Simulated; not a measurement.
# LiBr, space group P6_3mc: a Berry-phase polarisation

Computed with the Python package of the program (0.2.0).

Run as a notebook:

**Cell 1**
```python
from dataclasses import dataclass

import dft as az
import numpy as np
from pymatgen.core import Lattice, Structure
from pymatgen.io.ase import AseAtomsAdaptor
```

**Cell 2**
```python
@dataclass
class Settings:
    tolerance: float = 1e-06
    kgrid: tuple[int, ...] = (6, 6, 3)
    smearing: str = "fixed"
```

**Cell 3**
```python
settings = Settings()
```

**Cell 4**
```python
pmg_structure = Structure(
    Lattice([(4.13987, 0.0, 0.0), (-2.06994, 3.58523, 0.0), (0.0, 0.0, 6.69329)]),
    ["Li", "Li", "Br", "Br"],
    [
        (2 / 3, 1 / 3, 0.87688),
        (1 / 3, 2 / 3, 0.37688),
        (2 / 3, 1 / 3, 0.49812),
        (1 / 3, 2 / 3, 0.99812),
    ],
)
structure = az.Crystal.from_ase(AseAtomsAdaptor.get_atoms(pmg_structure))
```

**Cell 5**
```python
def polarisation(structure):
    return (
        structure.calculation()
        .scf(tolerance=settings.tolerance)
        .functional(az.Functional.LDA)
        .kpoints(*settings.kgrid, center="monkhorst-pack")
        .basis(28 * az.Ry)
        .occupations(settings.smearing)
        .polarization()
        .run()
        .polarization()
    )
```

**Cell 6**
```python
vectors = np.array(structure.lattice.vectors)
shifted = structure.move(3, to=np.array(structure.sites[3].position) + 0.01 * np.linalg.inv(vectors)[1])
before, after = polarisation(structure), polarisation(shifted)
for label, p in (("as typed", before), ("shifted", after)):
    print(label, "reduced polarisation:", [round(axis.reduced, 4) for axis in p.axes], "modulo", p.modulus)
# take the change on the nearest branch, then turn it into a dipole per cell
change = np.array([b.reduced - a.reduced for a, b in zip(before.axes, after.axes)])
change -= before.modulus * np.round(change / before.modulus)
dipole = change @ vectors
print("dipole change (e A):", np.round(dipole, 4) + 0.0)
print("column of the Born charge of", structure.sites[3].symbol, "for a shift along y:", np.round(dipole / 0.01, 2) + 0.0)
```
Output:
```text
DeckWarning: basis.ecutwfc = 380.959407443832 eV is below the records' recommended 420 eV, and the density's cutoff is lower with it unless basis.ecutrho_ratio is high enough to keep the records' density cutoff: compare with a run at a higher cutoff
DeckWarning: crystal.symmetry: narrowed to the stabiliser of the k-point mesh — unitary ops 12 → 4; excluded 8 operations that carry a point of the 6×6×3 mesh (shift [0.5, 0.5, 0]) off the mesh (the run samples exactly the mesh kpoints.mp_grid names, as under crystal.symmetry.detect: false, and its converged state has [...]
DeckWarning: crystal.symmetry: narrowed to the stabiliser of the k-point mesh — unitary ops 2 → 1; excluded 1 operation that carries a point of the 6×6×3 mesh (shift [0.5, 0.5, 0]) off the mesh (the run samples exactly the mesh kpoints.mp_grid names, as under crystal.symmetry.detect: false, and its converged state has [...]
as typed reduced polarisation: [10.0, 10.0, 13.7584] modulo 1
shifted reduced polarisation: [9.9986, 9.9972, 13.7584] modulo 1
dipole change (e A): [ 0.     -0.0101  0.    ]
column of the Born charge of Br for a shift along y: [ 0.   -1.01  0.  ]
```

Reading the output:
- These settings explore the input space; cutoff and mesh may be short of convergence.
- The cutoff lies under the one recommended for these potentials.
- This cell is a computed structure, which may not be the phase found in nature.
- Warnings are shown shortened and without file and line.
- Polarisation is defined up to a quantum, so only the change along a continuous path has meaning.
- Finished in 15 s on 1 thread of Intel(R) Xeon(R) Platinum 8488C (Sapphire Rapids) (shared host), peak memory 0.52 GiB.

(Lines on the test bed's own set-up are left out of the output.)
